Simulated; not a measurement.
Br:

```
Br
1.0
     3.36325   -2.32255    0.00000
     3.36325    2.32255    0.00000
     0.00000    0.00000    8.70230
Br
4
Direct
  0.36510 0.63490 0.39010
  0.13490 0.86510 0.89010
  0.63490 0.36510 0.60990
  0.86510 0.13490 0.10990
```

| Property | Result |
| --- | --- |
| Program | unnamed code |
| Task | relaxation of cell and atoms |
| Functional | LDA |
| Potentials or basis | built-in PAW |
| Cutoff | 420 eV (not typed: the program's choice for these potentials) |
| k mesh | 7 × 7 × 3 |
| Occupations | fermi-dirac, width 0.05 eV |
| Spin | no spin polarisation |

At the start: volume 33.99 Å³/atom.

Question: How do energy, volume and symmetry change on relaxing?

Answer: It ends after 9 steps and the volume is 27.49 Å³/atom (-19.1 %); space group Cmce (No. 64, to 0.05 Å).

Step by step:
```csv
step,energy change (eV),largest force (eV/Å),volume (Å³)
1,0.0000,0.6947,135.95
2,-0.2723,0.4540,121.90
3,-0.3911,0.1933,112.32
4,-0.4282,0.0549,110.51
5,-0.4403,0.0235,109.64
6,-0.4418,0.0115,109.64
7,-0.4422,0.0036,109.62
8,-0.4422,0.0016,109.98
9,-0.4385,0.0013,109.98
```

Final structure:
```cif
data_structure
_symmetry_space_group_name_H-M 'P 1'
_symmetry_Int_Tables_number 1
_cell_length_a 3.8648
_cell_length_b 3.8648
_cell_length_c 8.4037
_cell_angle_alpha 90.000
_cell_angle_beta 90.000
_cell_angle_gamma 61.183
_cell_volume 109.98
loop_
_atom_site_label
_atom_site_type_symbol
_atom_site_fract_x
_atom_site_fract_y
_atom_site_fract_z
_atom_site_occupancy
Br1 Br 0.33748 0.66252 0.37918 1
Br2 Br 0.16252 0.83748 0.87918 1
Br3 Br 0.66252 0.33748 0.62082 1
Br4 Br 0.83748 0.16252 0.12082 1
```

Caveat: the volume moved by over 15 %; the plane-wave basis is chosen anew once the cell has moved, so the energies of steps on either side of that aren't comparable; the volume moved by -19 % from the deposited cell, more than functionals usually miss; the PAW data sets come from PBE, with cores solved anew for the run's functional, which leaves a small shift of forces and pressure.

Time and hardware: the LDA cell relaxation behind this (4 atoms in its input) took 8.4 s (wall time) on 2 threads of Intel Xeon 6975P-C (Granite Rapids), with a peak memory of 0.44 GiB. Launch command: `dft run input.yaml --threads 2 --pin off --max-ram 5632MiB --backend cpu --events-out ev --progress --plain --runs-dir out`. The host was shared, and the program was a development build.
